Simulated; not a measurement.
NbRu:

```
Ru Nb
1.0
     3.18400    0.00000    0.00000
     0.00000    3.18400    0.00000
     0.00000    0.00000    3.18400
Ru Nb
1 1
Direct
  0.50000 0.50000 0.50000
  0.00000 0.00000 0.00000
```

| Item | Value |
| --- | --- |
| Program | unnamed code |
| Task | relaxation of cell and atoms |
| Functional | PBEsol |
| Potentials or basis | all-electron LAPW, scalar-relativistic |
| Basis error allowed | 0.001 eV/atom |
| k mesh | 8 × 8 × 8 |
| Occupations | fermi-dirac, width 0.05 eV |
| Spin | no spin polarisation |

At the start: volume 16.14 Å³/atom.

Question: Where does the relaxation end?

Answer: Over 4 steps the energy falls by 20.6 meV/atom and the volume is 15.48 Å³/atom (-4.1 %); space group Pm-3m (No. 221, to 0.05 Å).

Step by step:
| step | energy change (eV) | largest force (eV/Å) | volume (Å³) |
| --- | --- | --- | --- |
| 1 | 0.0000 | 0.0000 | 32.28 |
| 2 | -0.0403 | 0.0000 | 31.14 |
| 3 | -0.0412 | 0.0000 | 30.96 |
| 4 | -0.0412 | 0.0000 | 30.96 |

Final structure:
```cif
data_structure
_symmetry_space_group_name_H-M 'P 1'
_symmetry_Int_Tables_number 1
_cell_length_a 3.1400
_cell_length_b 3.1400
_cell_length_c 3.1400
_cell_angle_alpha 90.000
_cell_angle_beta 90.000
_cell_angle_gamma 90.000
_cell_volume 30.96
loop_
_atom_site_label
_atom_site_type_symbol
_atom_site_fract_x
_atom_site_fract_y
_atom_site_fract_z
_atom_site_occupancy
Ru1 Ru 0.50000 0.50000 0.50000 1
Nb1 Nb 0.00000 0.00000 0.00000 1
```

The PBEsol cell relaxation behind this (2 atoms in its input) took 27 s (wall time) on one thread of Intel Xeon 6975P-C (Granite Rapids), with a peak memory of 0.38 GiB. Command: `dft run input.yaml --threads 1 --pin off --max-ram 3072MiB --backend cpu --events-out ev --progress --plain --runs-dir out`. The host was shared, and the program was a development build.
